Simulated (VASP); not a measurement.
**SiO2 under changes of volume**

One of the cells (8.034 Å³/atom); the others are scaled copies at fixed shape and fractional positions:

```
CELL_PARAMETERS angstrom
4.23148 0.00000 0.00000
0.00000 4.23148 0.00000
0.00000 0.00000 2.69210
ATOMIC_POSITIONS crystal
Si 0.00000 0.00000 0.00000
Si 0.50000 0.50000 0.50000
O 0.80681 0.19319 0.50000
O 0.30681 0.30681 0.00000
O 0.19319 0.80681 0.50000
O 0.69319 0.69319 0.00000
```

The cell comes from a database or a generator and needn't be the stable form of this composition.

| Item | Value |
| --- | --- |
| Program | VASP 6.6.1 |
| Functional | PBE |
| Potentials or basis | VASP PAW PBE potentials, release 64 (Si, O) |
| Cutoff | 520 eV |
| k mesh | 6 × 6 × 8 |
| Occupations | gaussian, width 0.02 eV |
| Spin | no spin polarisation |

```tsv
volume (Å³/atom)	energy over the lowest point (meV/atom)	pressure (GPa)	gap on the mesh (eV)	largest force (eV/Å)
7.712	14.52	13.9	5.76	0.305
7.873	3.89	6.8	5.39	0.152
8.034	0.00	0.5	5.04	0.009
8.195	2.14	-5.2	4.70	0.124
8.355	?	?	?	?
```

Problem. What does the run at 8.355 Å³/atom give?

Solution. Energy over the lowest point 9.74 meV/atom; pressure -10.4 GPa; gap on the mesh 4.37 eV; largest force 0.247 eV/Å.

Worked out: A Birch-Murnaghan fit of order 2 (a polynomial in V^(-2/3)) to the other rows has its minimum at 8.05 Å³/atom with B0 = V·E''(V) = 298 GPa at fixed shape and positions, which overstates the stiffness. It gives 9.72 meV/atom at 8.355 Å³/atom, against the run's 9.74, and -dE/dV = -10.1 GPa, against -10.4. A straight line through the other rows of the gap, of slope -17.4 eV per unit of ln V (its deformation potential), extrapolates to 4.36 eV, against the run's 4.37.

Energies are extrapolated to zero smearing.

A mesh can miss the band edges.

Timing: 5 timed runs behind this (PBE equation of state; inputs of 6 atoms) needed 41 to 45 s of wall time each (median 43 s), on 2 MPI ranks of AMD EPYC 7R43 (Zen 3). Launch command: `mpirun -np 2 vasp_std > vasp.out`. The hosts were shared with other jobs, which can slow a run.
